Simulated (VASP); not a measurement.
Runs of VASP 6.6.1 on Cu2Se (Berzelianite). It takes space group F-43m (No. 216, cubic). Conventional cell: a = 5.840 Å, b = 5.840 Å, c = 5.840 Å, α = 90.00°, β = 90.00°, γ = 90.00°. Se (site symmetry -43m) has 4 Cu at 2.53 Å as nearest neighbours. Cu (site symmetry -43m) has 4 Cu at 2.53 Å as nearest neighbours. Cu (site symmetry -43m) is surrounded by 4 Se at 2.53 Å and 4 Cu at 2.53 Å. 

```csv
task,level,potentials or basis,spin,cell,cutoff (eV),smearing,further INCAR settings,optimiser,gap on the mesh (eV),pressure (GPa),largest force (eV/Å)
electron localisation function,LDA,"VASP PAW LDA potentials, release 64 (Se, Cu)",off,cell strained at random at fixed volume,500,fermi-dirac 0.1 eV,ALGO = Normal; EDIFF = 1e-07,-,none,-9.7,0.09
single point,RPBE,"VASP PAW PBE potentials, release 64 (Se_GW, Cu_GW)",off,as given,550,gaussian 0.05 eV,ALGO = Fast; EDIFF = 1.00e-07,-,none,(a),-
hyperfine couplings,optB88-vdW,"VASP PAW PBE potentials, release 64 (Se, Cu)","collinear, ferromagnetic start",cell strained at random at fixed volume,520,gaussian 0.01 eV,ALGO = Normal; EDIFF = 1e-07,-,none,-1.0,0.12
single point,RPBE,"VASP PAW PBE potentials, release 64 (Se_GW, Cu_GW)",off,as given,550,gaussian 0.05 eV,ALGO = Normal; EDIFF = 1e-06,-,none,0.5,-
relaxation of the atoms,PBEsol,"VASP PAW PBE potentials, release 64 (Se, Cu)",off,atoms relaxed from: volume scaled by 1.08,500,gaussian 0.05 eV,ALGO = Normal; EDIFF = 1.00e-06,BFGS,none,-11.0,-
```

Alike in all rows: k mesh 8 × 8 × 8.

Question: Estimate the missing entries.

Answer: (a) 0.7.

Caveats: the PAW data sets were made with another functional, which shifts forces and pressure a little (some runs); the relaxation stopped at its first step, so nothing moved (some runs).

A k mesh can miss the band edges, and the runs leave out spin-orbit coupling on Se.

A gap of «none» marks a metal or a gap under the smearing width.

Cost: 5 timed runs behind this (inputs of 3 atoms) took 32 s to 11 min of wall time each (median 55 s), on one MPI rank of Intel Xeon Platinum 8488C (Sapphire Rapids). Among them: PBEsol relaxation, 41 s; RPBE single point (2 runs), 32 to 55 s each. Launch command of the longest: `mpirun -np 1 vasp_std > vasp.out`. The times give a sense of scale, and aren't a controlled comparison. The hosts were shared, so the times are rough.
